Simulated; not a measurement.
# MoRu under changes of volume

One of the cells (14.910 Å³/atom); the others are scaled copies at fixed shape and fractional positions:

```
Ru Mo
1.0
     2.77741    0.00000    0.00000
    -1.38871    2.40531    0.00000
     0.00000    0.00000    4.46371
Ru Mo
1 1
Direct
  0.33333 0.66667 0.50000
  0.66667 0.33333 0.00000
```

The cell comes from a database or a generator and needn't be the stable form of this composition.

| Quantity | Value |
| --- | --- |
| Program | unnamed code |
| Functional | PBE |
| Potentials or basis | built-in PAW |
| Cutoff | 420 eV (not typed: the program's choice for these potentials) |
| k mesh | 11 × 11 × 6 |
| Occupations | fermi-dirac, width 0.05 eV |
| Spin | no spin polarisation |

| volume (Å³/atom) | energy over the lowest point (meV/atom) | pressure (GPa) |
| --- | --- | --- |
| 14.015 | ? | ? |
| 14.314 | 12.07 | 9.4 |
| 14.612 | 0.51 | 3.2 |
| 14.910 | 0.00 | -2.4 |
| 15.208 | 9.36 | -7.5 |
| 15.506 | 27.55 | -12.0 |
| 15.805 | 53.65 | -16.0 |

Task: What does the run at 14.015 Å³/atom give?

Result: Energy over the lowest point 35.95 meV/atom; pressure 16.4 GPa.

Worked out: A Birch-Murnaghan fit of order 3 (a polynomial in V^(-2/3)) to the other rows has its minimum at 14.77 Å³/atom with B0 = V·E''(V) = 277 GPa and B' = 4.7 at fixed shape and positions, which overstates the stiffness. It gives 36.16 meV/atom at 14.015 Å³/atom, against the run's 35.95, and -dE/dV = 16.5 GPa, against 16.4.

Energies are extrapolated to zero smearing.

Timing: 7 timed runs behind this (PBE single point; inputs of 2 atoms) took 1.8 to 2.7 s of wall time each (median 2.2 s), on one thread of Intel Xeon at 2.3 GHz. Launch command: `dft run input.yaml --threads 1 --pin off --max-ram 3584MiB --backend cpu --events-out ev --progress --plain --runs-dir out`. The hosts were shared, so the times are rough. The program was a development build.
